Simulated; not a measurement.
The cell is COD entry 1538006, as deposited and not checked against the literature; nothing was relaxed.

An input for MgPd: DFT, r2SCAN, PAW with the program's default frozen-core files, scalar-relativistic. The PAW files were made with PBE; their cores are remade for this functional.

Command: `dft run input.yaml --threads 1 --pin off --max-ram 2048MiB --backend cpu --events-out ev --progress --plain --runs-dir out` The run took 9.9 s on 1 thread of Arm Neoverse V1 (shared host), peak memory 0.4 GiB.

```yaml
crystal:
  lattice:
    - [3.16, 0.0, 0.0]
    - [0.0, 3.16, 0.0]
    - [0.0, 0.0, 3.16]
  atoms:
    - { symbol: Mg, position: [0.0, 0.0, 0.0] }
    - { symbol: Pd, position: [0.5, 0.5, 0.5] }
kpoints:
  mp_grid: { grid: [12, 12, 12] }
  band_path:
    path:
      - [0.0, 0.0, 0.0]
      - [0.0, 0.5, 0.0]
      - [0.5, 0.5, 0.0]
      - [0.0, 0.0, 0.0]
      - [0.5, 0.5, 0.5]
      - [0.0, 0.5, 0.0]
      - [0.5, 0.5, 0.5]
      - [0.5, 0.5, 0.0]
    npoints: 5
scf:
  occupations: { method: fermi_dirac, width: 0.03 }
hamiltonian:
  xc: r2scan
  pseudopotentials: { kind: paw }
output:
  forces: true
  stress: true
  eigenvalues: true
  efg: { contact_densities: true }
```

The results part of the log:

```
SCF 1 converged in 7 iterations: F = -8913.596525 eV  dr2 = 2.07e-8
  greatest PAW one-centre occupation: 1.003 electrons in one spin orbital (limit 2), on the Pd atom at site 1 (counted from 0), in its partial waves of l = 0
NSCF: frozen V_eff on 36 k-points
SCF converged after 7 iterations
Free energy (F): -8913.596525 eV
Harris-Foulkes:  -8913.596525 eV  (|F-HF|=6.18e-9)
Internal energy: -8913.594194 eV  (E = F + TS)
E sigma→0 (E₀):  -8913.595359 eV
Entropy (-TS):   -0.002331 eV (-1.165 meV/atom)
Fermi energy:    13.557811 eV
--- Per-component energies (eV) ---
  E_band       = -558.636371
  E_kinetic    = 593.019748
  E_local      = -3507.184769  (includes V_loc(G=0)·N_el)
  E_nonlocal   = 312.442146
  E_hartree    = 1343.912753
  E_xc         = -188.433393
  E_vxc        = -274.608335  (∫ρ·V_xc dr)
  E_paw        = -4068.120793  (= ΣΔE_a)
  E_vpaw       = -390.756076  (= ΣTr[D̂ρ^β])
  E_aug_tail   = 0.000105  (compensation charges beyond the density's cutoff)
  E_vtau       = 20.616847  (kinetic-family band-sum trace: ∫τ·v_τ [+ j·A + Jᵃ·Aᵃ] dr)
  E_ewald      = -3398.751696
  E_core_change = -0.478295  (= ΣΔE_core)
  E_smearing   = -0.002331  (= −TS)
  E_closure    = -0.000000  (closes the sum)
  Σ components = -8913.596525   (vs F -8913.596525, Δ=0.00e0)
--- Forces (eV/Å), atoms counted from 1 ---
  atom   1  Mg    -0.00000000     0.00000000     0.00000000
  atom   2  Pd     0.00000000     0.00000000     0.00000000
  max |Σ_I F_I| component: 1.18e-29 eV/Å
--- Stress (GPa, compression-positive) ---
       -0.624573      -0.000000      -0.000000
        0.000000      -0.624573       0.000000
        0.000000       0.000000      -0.624573
  P = ⅓ Tr σ = -0.6246 GPa (-6.246 kbar)
--- PAW observables at the nuclei: V_zz in 10²¹ V/m², potentials from the cell's mean, atoms counted from 1 ---
  atom   1  Mg V_zz =    -0.000000   η = 0.0000   by run symmetry: forbidden
            electrostatic potential = -1109.240487 V   contact ρ = 7785.182002 e/Å³
  atom   2  Pd V_zz =    -0.000000   η = 0.0000   by run symmetry: forbidden
            electrostatic potential = -7247.594050 V   contact ρ = 865074.102875 e/Å³
--- Band table (eV; the first three rows and the last of 84) ---
  k-point 0: bands = ["-73.3057", "-64.4396", "-38.1896", "-38.1896", "-38.1896", "-29.5367", "-29.5367", "-29.5367", "5.5967", "9.3189", "9.3189", "11.3577", "11.3577", "11.3577", "21.1234", "21.1234", "21.1234", "23.7905"]
  k-point 1: bands = ["-73.3055", "-64.4395", "-38.1931", "-38.1893", "-38.1893", "-29.5382", "-29.5366", "-29.5366", "5.7185", "9.3436", "9.3695", "11.2977", "11.2977", "11.3643", "20.0577", "21.2884", "21.2884", "23.7035"]
  k-point 2: bands = ["-73.3049", "-64.4393", "-38.2026", "-38.1884", "-38.1884", "-29.5424", "-29.5365", "-29.5365", "6.0751", "9.4119", "9.5098", "11.1397", "11.1397", "11.3825", "18.2761", "21.7569", "21.7569", "23.4623"]
  k-point 83: bands = ["-73.2969", "-64.4362", "-38.2317", "-38.2317", "-38.2317", "-29.5552", "-29.5552", "-29.5552", "9.0991", "9.0991", "9.0991", "12.1781", "12.1781", "17.1691", "17.1691", "17.1691", "20.8154", "21.0448"]
```
